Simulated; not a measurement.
**ThBr4 (database structure): how the settings move a single-point run**

Aim: see which settings change the result for ThBr4 (database structure), by how much, and at what cost.

Program: an electronic-structure code. Level of theory: reference: DFT r2SCAN, plane waves, PAW, scalar-relativistic, no spin polarisation. These are calculated values, not measurements.

**1. The structure to begin with**

It takes space group I4_1/amd (No. 141, tetragonal). Conventional cell: a = 9.090 Å, b = 9.090 Å, c = 8.058 Å, α = 90.00°, β = 90.00°, γ = 90.00°. Th (site symmetry -4m2) has 4 Br at 2.61 Å as nearest neighbours. Around Br (site symmetry m) lie 1 Th at 2.61 Å.

Coordinates:

```
CELL_PARAMETERS angstrom
-4.54488 4.54488 4.02916
4.54488 -4.54488 4.02916
4.54488 4.54488 -4.02916
ATOMIC_POSITIONS crystal
Th 0.00000 0.00000 0.00000
Th 0.75000 0.25000 0.50000
Br 0.19500 0.91700 0.27800
Br 0.66700 0.88900 0.22200
Br 0.63900 0.91700 0.72200
Br 0.66700 0.44500 0.77800
Br 0.55500 0.33300 0.22200
Br 0.08300 0.80500 0.72200
Br 0.11100 0.33300 0.77800
Br 0.08300 0.36100 0.27800
```

**2. Baseline**

File input.yaml:

```yaml
crystal:
  lattice:
    - [-4.544877, 4.544877, 4.029165]
    - [4.544877, -4.544877, 4.029165]
    - [4.544877, 4.544877, -4.029165]
  atoms:
    - { symbol: Th, position: [0.0, 0.0, 0.0] }
    - { symbol: Th, position: [0.75, 0.25, 0.5] }
    - { symbol: Br, position: [0.195, 0.917, 0.278] }
    - { symbol: Br, position: [0.667, 0.889, 0.222] }
    - { symbol: Br, position: [0.639, 0.917, 0.722] }
    - { symbol: Br, position: [0.667, 0.445, 0.778] }
    - { symbol: Br, position: [0.555, 0.333, 0.222] }
    - { symbol: Br, position: [0.083, 0.805, 0.722] }
    - { symbol: Br, position: [0.111, 0.333, 0.778] }
    - { symbol: Br, position: [0.083, 0.361, 0.278] }
  symmetry: { tolerance: 0.0003 }
kpoints:
  mp_grid: { grid: [3, 3, 3], shift: [0, 0, 0] }
magnetization:
  spin_polarized: false
scf:
  occupations: { method: fermi_dirac }
hamiltonian:
  pseudopotentials: { kind: paw }
  xc: r2scan
basis:
  ecutwfc: 500
output:
  forces: true
  stress: true
  eigenvalues: true
```

Launch:

```
$ dft run input.yaml --threads 1 --pin off --max-ram 2560MiB --backend cpu --events-out ev --progress --plain --runs-dir out
```

Log (excerpt; [...] marks lines left out):

```text
Warning: RAYON_NUM_THREADS=1 ignored (pool sized by the plan → 1); use --threads N
[...]
Pseudopotentials: kind: paw
Pseudopotential: Th, paw, valence charge 12, recommended cutoff 500 eV (meta_gga), Th.paw
Pseudopotential: Br, paw, valence charge 7, recommended cutoff 500 eV (meta_gga), Br.paw
Functional definition: r2SCAN
[...]
Crystal: 10 atoms, lattice volume = 332.904 Å³
Basis set: ecut = 500 eV, 8411 PW (Γ), exchange–correlation on 240×240×240 points (64 copies of the dense FFT grid, shifted against one another)
Bands: 50, of which v1, the nominal top of the filled ones, is band 40 counted from 1 (39 counted from 0)
Symmetry: 16 space group operations
Space group: I41/amd (ITA 141), of the structure as read, at distance tolerance 2.1e-3 Å
k-points: 6 of 27
[...]
SCF iter   1: F=—  HF=-48849.156402 eV  |F-HF|=—  |Δ(HF+E_count)|=         —  Δρ=6.21e-3  dr2=3.60e-1  dr2_τ=7.68e-2  ethr=1.77e-3  ⟨swp⟩=7.5  Hψ=1392  notcnv=0
[...]
SCF iter   7: F=-48849.247986 eV  HF=-48849.247986 eV  |F-HF|=1.43e-9  |Δ(HF+E_count)|=   1.14e-7  Δρ=1.22e-6  dr2=8.53e-9  dr2_τ=5.78e-10  ethr=1.25e-10  ⟨swp⟩=11.0  Hψ=1685  notcnv=0
[...]
SCF converged after 7 iterations
Free energy (F): -48849.247986 eV
[...]
E sigma→0 (E₀):  -48849.247986 eV
Fermi energy:    5.383898 eV
[...]
--- Forces (eV/Å), atoms counted from 1 ---
  atom   1  Th     0.00000000    -0.00000000     0.00000000
  atom   2  Th     0.00000000     0.00000000     0.00000000
  atom   3  Br     0.00000000     2.58721705    -1.01123433
  atom   4  Br    -2.58721705    -0.00000000    -1.01123433
  atom   5  Br     0.00000000    -2.58721705    -1.01123433
  atom   6  Br     2.58721705    -0.00000000    -1.01123433
  atom   7  Br     0.00000000    -2.58721705     1.01123433
  atom   8  Br    -2.58721705    -0.00000000     1.01123433
[...]
--- Stress (GPa, compression-positive) ---
       10.401187       0.000000       0.000000
        0.000000      10.401187      -0.000000
        0.000000       0.000000       3.272896
  P = ⅓ Tr σ = 8.0251 GPa (80.251 kbar)
--- Band table (eV; the first three rows and the last of 6) ---
[...]
```

It took 21 s on 1 thread of Intel Xeon Platinum 8259CL at 2.50GHz (Skylake/Cascade Lake), shared host; peak memory 1.6 GiB.

**3. Changing settings: hubbard.sites [{species: Th, l: f, u_eff: 8.0}], hubbard.double_counting fll**

input.yaml: that of step 2 with these lines changed.

```diff
@@ -26,2 +26,3 @@
   xc: r2scan
+  hubbard: { sites: [{ species: Th, l: f, u_eff: 8.0 }], double_counting: fll }
 basis:
```

Launch:

```
$ dft run input.yaml --threads 1 --pin off --max-ram 2560MiB --backend cpu --events-out ev --progress --plain --runs-dir out
```

Log:

```text
Warning: RAYON_NUM_THREADS=1 ignored (pool sized by the plan → 1); use --threads N
Th: projections on atomic orbitals take those of the free atom [Xe 4f14 5d10] 5f0 6s2 6p6 6d2 7s2, of charge +0.00 (hamiltonian.pseudopotentials.projection_atoms); the dataset's partial waves leave at most 9.8e-5 of an orbital's norm unspanned inside its sphere
Br: projections on atomic orbitals take those of the free atom [Ar 3d10] 4s2 4p5, of charge +0.00 (hamiltonian.pseudopotentials.projection_atoms); the dataset's partial waves leave at most 2.8e-6 of an orbital's norm unspanned inside its sphere
Engine: dft, x86_64-unknown-linux-gnu
[... 4 set-up lines as earlier in the session ...]
  parameter k0 = 0.174
  parameter k1 = 0.065
  parameter a1 = 4.9479
  exchange = r2scan_x(k0 = k0, k1 = k1, a1 = a1)
  correlation = r2scan_c
Crystal: 10 atoms, lattice volume = 332.904 Å³
Basis set: ecut = 500 eV, 8411 PW (Γ), exchange–correlation on 240×240×240 points (64 copies of the dense FFT grid, shifted against one another)
Bands: 50, of which v1, the nominal top of the filled ones, is band 40 counted from 1 (39 counted from 0)
[... 2 set-up lines as earlier in the session ...]
k-points: 6 of 27
Non-local potential: Th, projectors of the file, l = 0: 3, l = 1: 2, l = 2: 2, l = 3: 3
Non-local potential: Br, projectors of the file, l = 0: 2, l = 1: 2, l = 2: 2
PAW form: soft (Blöchl's): semilocal exchange-correlation on the pseudo side does not see the compensation charge
PAW frozen core: Th, regenerated for the run's functional (the file was generated under x = pbe(κ = 0.804, μ = 0.2195149727645171), c = pbe(β = 0.06672455060314922))
PAW frozen core: Br, regenerated for the run's functional (the file was generated under x = pbe(κ = 0.804, μ = 0.2195149727645171), c = pbe(β = 0.06672455060314922))
PAW one-centre angular grid: Th, 974 points (default); XC on 160 Gauss nodes
PAW one-centre angular grid: Br, 302 points (default); XC on 160 Gauss nodes
Initial density: superposition of atomic densities (chi_scale 0.1, normalization cell, long waves of neutral atoms under a Hubbard term (reshape's long-wave potential 0.02 eV rms, cloud 3.26 Å wide))
Initial wavefunctions: pseudopotential atomic-orbital guess
Functional: x = r2scan, c = r2scan; τ floored in thin density (d = 2e-4 eV/Å³)
SCF iter   1: F=—  HF=-48847.149337 eV  |F-HF|=—  |Δ(HF+E_count)|=         —  Δρ=3.21e-2  dr2=9.41e0  dr2_τ=1.66e-1  ethr=3.10e-3  ⟨swp⟩=9.8  Hψ=1533  notcnv=0
preconditioner: auto → Resta (q_TF=auto, 2.151 Å⁻¹)  ε∞=4.1  [insulator: Δε(μ)=3.121 eV  Ē_g=9.317 eV  σ=0.100 eV  W_gap=1.00  n_scr=54 (ndim 8)  ℏωp=16.3 eV  f_vac=0.011  D(μ)=0.00/eV (n_scr^D=0)  ε∞_Penn≈4.1]
SCF iter   2: F=—  HF=-48845.206516 eV  |F-HF|=—  |Δ(HF+E_count)|=    1.94e0  Δρ=1.41e-2  dr2=1.17e0  dr2_τ=3.81e-2  ethr=3.10e-3  ⟨swp⟩=8.2  Hψ=791  notcnv=0  defer=8
SCF iter   3: F=—  HF=-48845.062362 eV  |F-HF|=—  |Δ(HF+E_count)|=   1.44e-1  Δρ=4.08e-3  dr2=6.15e-2  dr2_τ=7.77e-3  ethr=1.47e-3  ⟨swp⟩=5.0  Hψ=569  notcnv=0  defer=11
SCF iter   4: F=—  HF=-48845.078709 eV  |F-HF|=—  |Δ(HF+E_count)|=   1.63e-2  Δρ=9.37e-4  dr2=3.74e-3  dr2_τ=1.42e-4  ethr=7.68e-5  ⟨swp⟩=2.3  Hψ=514  notcnv=0  defer=12
SCF iter   5: F=—  HF=-48845.080707 eV  |F-HF|=—  |Δ(HF+E_count)|=   2.00e-3  Δρ=1.74e-4  dr2=1.14e-4  dr2_τ=7.74e-6  ethr=4.67e-6  ⟨swp⟩=2.5  Hψ=469  notcnv=0  defer=12
SCF iter   6: F=—  HF=-48845.080847 eV  |F-HF|=—  |Δ(HF+E_count)|=   1.40e-4  Δρ=3.12e-5  dr2=4.56e-6  dr2_τ=1.40e-7  ethr=1.42e-7  ⟨swp⟩=2.0  Hψ=459  notcnv=0  defer=12
SCF iter   7: F=—  HF=-48845.080787 eV  |F-HF|=—  |Δ(HF+E_count)|=   5.98e-5  Δρ=4.88e-6  dr2=1.32e-7  dr2_τ=1.32e-8  ethr=5.70e-9  ⟨swp⟩=2.0  Hψ=536  notcnv=0  defer=12
SCF iter   8: F=-48845.080787 eV  HF=-48845.080787 eV  |F-HF|=4.13e-9  |Δ(HF+E_count)|=   1.05e-7  Δρ=1.02e-6  dr2=5.79e-9  dr2_τ=1.68e-10  ethr=1.25e-10  ⟨swp⟩=27.0  Hψ=2154  notcnv=0
SCF 1 converged in 8 iterations: F = -48845.080787 eV  dr2 = 5.79e-9
SCF converged after 8 iterations
Free energy (F): -48845.080787 eV
Harris-Foulkes:  -48845.080787 eV  (|F-HF|=4.13e-9)
Internal energy: -48845.080787 eV  (E = F + TS)
E sigma→0 (E₀):  -48845.080787 eV
Fermi energy:    5.455732 eV
--- Per-component energies (eV) ---
  E_band       = -393.510011
  E_kinetic    = 1542.345249
  E_local      = -3384.720731  (includes V_loc(G=0)·N_el)
  E_nonlocal   = 869.433001
  E_hartree    = 998.266208
  E_xc         = -2764.355476
  E_vxc        = -1321.993451  (∫ρ·V_xc dr)
  E_hubbard    = 2.867306  (on-site DFT+U / exact-exchange correction)
  E_vhub       = 2.760214  (the Hubbard potential's part of the band-sum identity)
  E_paw        = -42306.307511  (= ΣΔE_a)
  E_vpaw       = -163.753282  (= ΣTr[D̂ρ^β])
  E_aug_tail   = -0.000001  (compensation charges beyond the density's cutoff)
  E_vtau       = 65.887894  (kinetic-family band-sum trace: ∫τ·v_τ [+ j·A + Jᵃ·Aᵃ] dr)
  E_ewald      = -3801.638881
  E_core_change = -0.969951  (= ΣΔE_core)
  E_smearing   = -0.000000  (= −TS)
  E_closure    = 0.000000  (closes the sum)
  Σ components = -48845.080787   (vs F -48845.080787, Δ=0.00e0)
--- Forces (eV/Å), atoms counted from 1 ---
  atom   1  Th    -0.00000000    -0.00000000     0.00000000
  atom   2  Th     0.00000000    -0.00000000     0.00000000
  atom   3  Br     0.00000000     3.21638895    -1.35640493
  atom   4  Br    -3.21638895    -0.00000000    -1.35640493
  atom   5  Br    -0.00000000    -3.21638895    -1.35640493
  atom   6  Br     3.21638895     0.00000000    -1.35640493
  atom   7  Br    -0.00000000    -3.21638895     1.35640493
  atom   8  Br    -3.21638895     0.00000000     1.35640493
  atom   9  Br     0.00000000     3.21638895     1.35640493
  atom  10  Br     3.21638895     0.00000000     1.35640493
  max |Σ_I F_I| component: 8.88e-16 eV/Å
--- Stress (GPa, compression-positive) ---
       13.774106       0.000000      -0.000000
        0.000000      13.774106      -0.000000
        0.000000       0.000000       4.698544
  P = ⅓ Tr σ = 10.7489 GPa (107.489 kbar)
--- Band table (eV; the first three rows and the last of 6) ---
  k-point 0: bands = ["-36.4861", "-36.4828", "-14.8688", "-14.8688", "-14.6455", "-14.6455", "-14.1871", "-14.0459", "-10.9624", "-10.5009", "-10.2988", "-10.1226", "-9.5956", "-9.5956", "-9.4019", "-9.4019", "-0.1613", "0.0535", "0.1479", "0.1479", "0.2121", "0.6555", "0.7155", "0.9915", "1.8860", "1.8860", "1.8952", "2.0413", "2.1597", "2.4157", "2.4157", "2.6545", "2.8184", "2.8184", "2.8814", "2.8814", "3.1389", "3.1389", "3.3843", "3.5262", "7.3490", "7.5848", "7.5848", "8.1882", "8.5243", "8.8953", "9.6681", "9.7376", "9.7376", "10.2646"]
  k-point 1: bands = ["-36.4852", "-36.4836", "-14.8219", "-14.8204", "-14.7118", "-14.7098", "-14.1435", "-14.0709", "-10.7383", "-10.4345", "-10.3868", "-10.2468", "-9.6266", "-9.5529", "-9.5164", "-9.4176", "0.1762", "0.2477", "0.4433", "0.5826", "0.6627", "0.7528", "0.7857", "0.8623", "1.1481", "1.6705", "1.6864", "1.9391", "2.1857", "2.2710", "2.3842", "2.5124", "2.5324", "2.6714", "2.6727", "2.8039", "2.9101", "3.0847", "3.2198", "3.4186", "7.4715", "7.7977", "8.3094", "8.3771", "8.5643", "8.6775", "8.8202", "9.5313", "10.2739", "10.3124"]
  k-point 2: bands = ["-36.4855", "-36.4834", "-14.8724", "-14.8211", "-14.7110", "-14.6428", "-14.1606", "-14.0651", "-10.8148", "-10.5098", "-10.3179", "-10.2072", "-9.5953", "-9.5747", "-9.4811", "-9.4041", "0.0984", "0.3224", "0.3581", "0.3977", "0.5303", "0.6111", "0.7921", "0.9557", "1.4945", "1.5379", "1.7298", "2.0825", "2.2115", "2.2333", "2.3587", "2.5351", "2.5511", "2.5896", "2.6845", "2.8608", "2.9860", "3.1199", "3.2355", "3.3554", "7.5011", "7.7264", "8.2164", "8.3313", "8.6168", "8.7283", "9.3061", "9.9894", "10.1932", "10.3521"]
  k-point 5: bands = ["-36.4849", "-36.4841", "-14.8772", "-14.8291", "-14.7038", "-14.6389", "-14.1308", "-14.0967", "-10.7377", "-10.5687", "-10.3218", "-10.2287", "-9.5784", "-9.5564", "-9.4942", "-9.4208", "0.0931", "0.1985", "0.3416", "0.4731", "0.6786", "0.9047", "0.9355", "1.0275", "1.3896", "1.4511", "1.9898", "2.0305", "2.1009", "2.1714", "2.2311", "2.4268", "2.4610", "2.6315", "2.7379", "2.7764", "2.8189", "2.8688", "3.1875", "3.1968", "7.8987", "8.0519", "8.1112", "8.6366", "8.6438", "8.7334", "9.1040", "9.8106", "10.2590", "10.3205"]
Occupation matrices written to <dir>
```

Run time: 29 s. Hardware: 1 thread of Intel Xeon Platinum 8259CL at 2.50GHz (Skylake/Cascade Lake), shared host; peak memory 1.7 GiB.

Changing the Hubbard U moves the energy by +416.7 meV/atom, and the pressure goes from 8.0 to 10.7 GPa, the gap on the mesh goes from 4.04 to 3.82 eV and the largest force goes from 2.78 to 3.49 eV/Å. The U term adds an energy of its own, so the shift says nothing about which run is better. Cost: 8 SCF cycles against 7.

**4. Variant: xc pbe**

input.yaml: that of step 2 with these lines changed.

```diff
@@ -25,3 +25,3 @@
   pseudopotentials: { kind: paw }
-  xc: r2scan
+  xc: pbe
 basis:
```

Launch:

```
$ dft run input.yaml --threads 1 --pin off --max-ram 2560MiB --backend cpu --events-out ev --progress --plain --runs-dir out
```

Log (excerpt; [...] marks lines left out):

```text
Warning: RAYON_NUM_THREADS=1 ignored (pool sized by the plan → 1); use --threads N
[...]
[... 1 set-up line as earlier in the session ...]
Pseudopotential: Th, paw, valence charge 12, recommended cutoff 420 eV (normal), Th.paw
Pseudopotential: Br, paw, valence charge 7, recommended cutoff 420 eV (normal), Br.paw
Functional definition: PBE
[...]
Crystal: 10 atoms, lattice volume = 332.904 Å³
Basis set: ecut = 500 eV, 8411 PW (Γ), exchange–correlation on 120×120×120 points (8 copies of the dense FFT grid, shifted against one another)
Bands: 50, of which v1, the nominal top of the filled ones, is band 40 counted from 1 (39 counted from 0)
[... 2 set-up lines as earlier in the session ...]
k-points: 6 of 27
[...]
SCF iter   1: F=—  HF=-48747.715519 eV  |F-HF|=—  |Δ(HF+E_count)|=         —  Δρ=2.73e-3  dr2=1.00e-2  ethr=1.77e-3  ⟨swp⟩=7.2  Hψ=1284  notcnv=0
[...]
SCF converged after 7 iterations
Free energy (F): -48747.735290 eV
[...]
E sigma→0 (E₀):  -48747.735290 eV
Entropy (-TS):   -0.000000 eV (-0.000 meV/atom)
Fermi energy:    5.485258 eV
[...]
--- Forces (eV/Å), atoms counted from 1 ---
  atom   1  Th     0.00000000     0.00000000     0.00000000
  atom   2  Th    -0.00000000    -0.00000000     0.00000000
  atom   3  Br     0.00000000     2.46148063    -0.95832016
  atom   4  Br    -2.46148063    -0.00000000    -0.95832016
  atom   5  Br     0.00000000    -2.46148063    -0.95832016
  atom   6  Br     2.46148063    -0.00000000    -0.95832016
  atom   7  Br    -0.00000000    -2.46148063     0.95832016
  atom   8  Br    -2.46148063    -0.00000000     0.95832016
[...]
--- Stress (GPa, compression-positive) ---
       10.559340       0.000000       0.000000
        0.000000      10.559340      -0.000000
       -0.000000       0.000000       3.734170
  P = ⅓ Tr σ = 8.2843 GPa (82.843 kbar)
--- Band table (eV; the first three rows and the last of 6) ---
[...]
```

Run time: 12 s. Hardware: 1 thread of Intel Xeon Platinum 8259CL at 2.50GHz (Skylake/Cascade Lake), shared host; peak memory 0.69 GiB.

After a change of functional the difference of the totals has no physical meaning; the gap on the mesh goes from 4.04 to 3.50 eV and the largest force goes from 2.78 to 2.64 eV/Å. Cost: 12 s against 21 s.

**5. Variant: preconditioner none**

input.yaml: that of step 2 with these lines changed.

```diff
@@ -23,2 +23,3 @@
   occupations: { method: fermi_dirac }
+  mixing: { preconditioner: none }
 hamiltonian:
```

Launch:

```
$ dft run input.yaml --threads 1 --pin off --max-ram 2560MiB --backend cpu --events-out ev --progress --plain --runs-dir out
```

Log (excerpt; [...] marks lines left out):

```text
Warning: RAYON_NUM_THREADS=1 ignored (pool sized by the plan → 1); use --threads N
[...]
[... 4 set-up lines as earlier in the session ...]
[...]
Crystal: 10 atoms, lattice volume = 332.904 Å³
Basis set: ecut = 500 eV, 8411 PW (Γ), exchange–correlation on 240×240×240 points (64 copies of the dense FFT grid, shifted against one another)
Bands: 50, of which v1, the nominal top of the filled ones, is band 40 counted from 1 (39 counted from 0)
[... 2 set-up lines as earlier in the session ...]
k-points: 6 of 27
[...]
SCF converged after 7 iterations
Free energy (F): -48849.247986 eV
[...]
E sigma→0 (E₀):  -48849.247986 eV
Fermi energy:    5.383892 eV
[...]
--- Forces (eV/Å), atoms counted from 1 ---
  atom   1  Th     0.00000000     0.00000000     0.00000000
  atom   2  Th     0.00000000     0.00000000     0.00000000
  atom   3  Br    -0.00000000     2.58720119    -1.01121832
  atom   4  Br    -2.58720119    -0.00000000    -1.01121832
  atom   5  Br     0.00000000    -2.58720119    -1.01121832
  atom   6  Br     2.58720119     0.00000000    -1.01121832
  atom   7  Br     0.00000000    -2.58720119     1.01121832
  atom   8  Br    -2.58720119     0.00000000     1.01121832
[...]
--- Stress (GPa, compression-positive) ---
       10.401156       0.000000       0.000000
        0.000000      10.401156       0.000000
        0.000000      -0.000000       3.272910
  P = ⅓ Tr σ = 8.0251 GPa (80.251 kbar)
--- Band table (eV; the first three rows and the last of 6) ---
[...]
```

Run time: 22 s. Hardware: 1 thread of Intel Xeon Platinum 8259CL at 2.50GHz (Skylake/Cascade Lake), shared host; peak memory 1.6 GiB.

Energy and cycle count are those of the reference, so the change (mixing) left the result and the number of cycles as they were.

**6. Changed: occupations.method methfessel_paxton, occupations.width 0.01**

input.yaml: that of step 2 with these lines changed.

```diff
@@ -22,3 +22,3 @@
 scf:
-  occupations: { method: fermi_dirac }
+  occupations: { method: methfessel_paxton, width: 0.01 }
 hamiltonian:
@@ -32 +32,5 @@
   eigenvalues: true
+  write_density: true
+  write_potential: true
+  elf: true
+  volumetric_format: npy
```

Launch:

```
$ dft run input.yaml --threads 1 --pin off --max-ram 2560MiB --backend cpu --events-out ev --progress --plain --runs-dir out
```

Log (excerpt; [...] marks lines left out):

```text
Warning: RAYON_NUM_THREADS=1 ignored (pool sized by the plan → 1); use --threads N
[...]
[... 4 set-up lines as earlier in the session ...]
[...]
Crystal: 10 atoms, lattice volume = 332.904 Å³
Basis set: ecut = 500 eV, 8411 PW (Γ), exchange–correlation on 240×240×240 points (64 copies of the dense FFT grid, shifted against one another)
Bands: 50, of which v1, the nominal top of the filled ones, is band 40 counted from 1 (39 counted from 0)
[... 2 set-up lines as earlier in the session ...]
k-points: 6 of 27
[...]
Fermi energy:    5.431903 eV
Step filling:    the computed levels leave a gap of 4.0413 eV = 404.1 smearing widths at the electron count; against every level under it full and every level over it empty, smearing changes F+E_penalty+E_count by +0.00e0 meV and its σ→0 estimate by +0.00e0 meV
[...]
--- Forces (eV/Å), atoms counted from 1 ---
  atom   1  Th     0.00000000    -0.00000000     0.00000000
  atom   2  Th     0.00000000    -0.00000000     0.00000000
  atom   3  Br    -0.00000000     2.58721209    -1.01123378
  atom   4  Br    -2.58721209    -0.00000000    -1.01123378
  atom   5  Br     0.00000000    -2.58721209    -1.01123378
  atom   6  Br     2.58721209     0.00000000    -1.01123378
  atom   7  Br    -0.00000000    -2.58721209     1.01123378
  atom   8  Br    -2.58721209    -0.00000000     1.01123378
[...]
--- Stress (GPa, compression-positive) ---
       10.401163       0.000000       0.000000
        0.000000      10.401163       0.000000
        0.000000      -0.000000       3.272888
  P = ⅓ Tr σ = 8.0251 GPa (80.251 kbar)
--- Band table (eV; the first three rows and the last of 6) ---
[...]
```

Run time: 25 s. Hardware: 1 thread of Intel Xeon Platinum 8259CL at 2.50GHz (Skylake/Cascade Lake), shared host; peak memory 1.6 GiB.

The changed input (smearing) leaves the energy the same to the digits printed.

**7. Side by side**

| run | ending | energy change | pressure (GPa) | gap (eV) | force (eV/Å) | cycles | time |
| --- | --- | --- | --- | --- | --- | --- | --- |
| reference | converged | 0 | 8.0 | 4.04 | 2.78 | 7 | 21 s |
| 1: hubbard.sites [{species: Th, l: f, u_eff: 8.0}], hubbard.double_counting fll | converged | +416.7 meV/atom (U changed: no physical gain or loss) | 10.7 | 3.82 | 3.49 | 8 | 29 s |
| 2: xc pbe | converged | not comparable | 8.3 | 3.50 | 2.64 | 7 | 12 s |
| 3: preconditioner none | converged | 0.0 meV/atom | 8.0 | 4.04 | 2.78 | 7 | 22 s |
| 4: occupations.method methfessel_paxton, occupations.width 0.01 | converged | 0.0 meV/atom (σ→0) | 8.0 | 4.04 | 2.78 | 7 | 25 s |

Times don't compare one to one where runs were asked for different outputs or read a saved state (see the inputs); cycles may leave out searches for a lower state.

Residual by cycle in the longest SCF loop of each run; runs are numbered as in the table. The quantity is the density residual dr2, in eV.

| cycle | reference | run 1 | run 2 | run 3 | run 4 |
| --- | --- | --- | --- | --- | --- |
| 1 | 0.36 | 9.41 | 0.01 | 0.36 | 0.362 |
| 2 | 0.0125 | 1.17 | 0.00236 | 0.232 | 0.0124 |
| 3 | 0.00215 | 0.0615 | 1.5e-4 | 0.00403 | 0.00216 |
| 4 | 6.2e-5 | 0.00374 | 1.1e-5 | 3.3e-4 | 7.2e-5 |
| 5 | 2.7e-6 | 1.1e-4 | 2.1e-6 | 1.2e-5 | 2.8e-6 |
| 6 | 1.9e-7 | 4.6e-6 | 1.0e-7 | 6.5e-7 | 2.5e-7 |
| 7 | 8.5e-9 | 1.3e-7 | 2.8e-9 | 1.2e-8 | 1.0e-8 |
| 8 | - | 5.8e-9 | - | - | - |

What this shows: Of the converged runs whose energies compare with the reference's, none moves it noticeably. A changed U is a change of model: its shifts are not errors of convergence. The gap of the reference lacks spin-orbit coupling, though the cell holds Th.

Caveats on the reference run: spin-orbit coupling, which can shrink the gap with elements this heavy, is left out; the cell is far from equilibrium (8 GPa, forces up to 2.8 eV/Å), so its values aren't those of the relaxed material.
